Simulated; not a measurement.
## Structure relaxation of K2PtCl4

These are results of DFT PBE, scalar-relativistic, plane waves, PAW, not measurements. Cutoff 420 eV, Γ-centred k mesh, Gaussian smearing, no spin polarisation in the final step.

The start is a database structure of K2PtCl4, space group P4/mmm (No. 123).

```xyz
7
Lattice="7.0240 0.0000 0.0000 0.0000 7.0240 0.0000 0.0000 0.0000 4.1470" Properties=species:S:1:pos:R:3 pbc="T T T"
K     0.0000    3.5120    2.0735
K     3.5120    0.0000    2.0735
Pt    0.0000    0.0000    0.0000
Cl    1.6317    1.6317    0.0000
Cl    5.3923    1.6317    0.0000
Cl    5.3923    5.3923    0.0000
Cl    1.6317    5.3923    0.0000
```

Steps on the 4×4×8 mesh (7 atoms). 4 of 5 steps are shown, and the free energy counts from the last. Trial steps that were taken back and renewals of the plane-wave basis can be among the rows.

```
step  ΔF (meV/atom) V (Å³/atom) P (GPa) largest force component (eV/Å)
   1            5.0        29.23     1.26                           0.150
   2            0.9        30.14     0.33                           0.001
   3            0.1        30.87     0.04                           0.005
   5            0.0        30.94    -0.01                           0.001
```

A final relaxation ran on a 4×4×8 mesh. The relaxed crystal, P4/mmm (No. 123):

```cif
data_structure
_symmetry_space_group_name_H-M 'P4/mmm'
_symmetry_Int_Tables_number 123
_cell_length_a 7.1324
_cell_length_b 7.1324
_cell_length_c 4.2580
_cell_angle_alpha 90.000
_cell_angle_beta 90.000
_cell_angle_gamma 90.000
_cell_volume 216.61
loop_
_atom_site_label
_atom_site_type_symbol
_atom_site_symmetry_multiplicity
_atom_site_Wyckoff_symbol
_atom_site_fract_x
_atom_site_fract_y
_atom_site_fract_z
_atom_site_occupancy
K1 K 2 e 0.00000 0.50000 0.50000 1
Pt1 Pt 1 a 0.00000 0.00000 0.00000 1
Cl1 Cl 4 j 0.23056 0.23056 0.00000 1
```

```
Volume per atom          : 30.94 Å³
Density                  : 3.18 g/cm³
Energy over the elements : -1.388 eV/atom
Gap on the 4×4×8 mesh    : 1.84 eV
```

The zero of energy is the elements' standard structures at the same level (Cl₂ as a molecule); no fitted shifts are applied.

The final run used a 4×4×8 mesh on its 7-atom cell and 0.02 eV smearing. Spin–orbit coupling is left out.

Symmetry constrained the relaxation, so the result can be a saddle point.

Cost: 2 runs of about 2.4 core-minutes in all, on Arm Neoverse N1 (shared hosts).